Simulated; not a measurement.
Wanted: the native input for a run.

* Task: relaxation of cell and atoms
* Functional: PBEsol
* Potentials or basis: all-electron LAPW, scalar-relativistic
* Basis error allowed: 0.001 eV/atom
* k mesh: 7 × 7 × 7
* Occupations: fermi-dirac, width 0.05 eV
* Spin: no spin polarisation
* Target pressure: 10 GPa

The system is RbAu.

```xyz
2
Lattice="4.0980 0.0000 0.0000 0.0000 4.0980 0.0000 0.0000 0.0000 4.0980" Properties=species:S:1:pos:R:3 pbc="T T T"
Au    0.0000    0.0000    0.0000
Rb    2.0490    2.0490    2.0490
```

The input as run:

input.yaml

```yaml
crystal:
  lattice:
    - [4.098, 0.0, 0.0]
    - [0.0, 4.098, 0.0]
    - [0.0, 0.0, 4.098]
  atoms:
    - { symbol: Au, position: [0.0, 0.0, 0.0] }
    - { symbol: Rb, position: [0.5, 0.5, 0.5] }
kpoints:
  mp_grid: { grid: [7, 7, 7] }
scf:
  occupations: { method: fermi_dirac, width: 0.05 }
hamiltonian:
  xc: pbesol
  pseudopotentials: { kind: all_electron, lapw: { basis_error: 0.001 } }
output:
  forces: true
  stress: true
relax:
  f_tol: 0.01
  max_steps: 60
  cell: { p_target: 10 }
```

Potentials or basis: all-electron LAPW, scalar-relativistic.

Launch:

```bash
$ dft run input.yaml --threads 1 --pin off --max-ram 3072MiB --backend cpu --events-out ev --progress --plain --runs-dir out
```

It gave:

```yaml
Relaxed_volume: 24.38 Å³/atom
Relaxed_cell: a = 3.653 Å, b = 3.653 Å, c = 3.653 Å, α = 90.00°, β = 90.00°, γ = 90.00°
Space_group_after_relaxing_to_0.05_Å: Pm-3m (No. 221)
Energy_change_on_relaxing_the_enthalpy_is_what_falls: +182.7 meV/atom
Ionic_steps: 6
Pressure_after_relaxing: 10.0 GPa
Band_gap_on_the_k_mesh: 1.06 eV
```

Caveat: the volume moved by over 15 %; spin-orbit coupling is left out, which moves the levels of the heavy elements; an odd mesh through Γ misses points on the zone boundary, where band edges often lie.

Wall time 40 s on 1 thread of Arm Neoverse N1, on a shared host, peak memory 0.28 GiB.
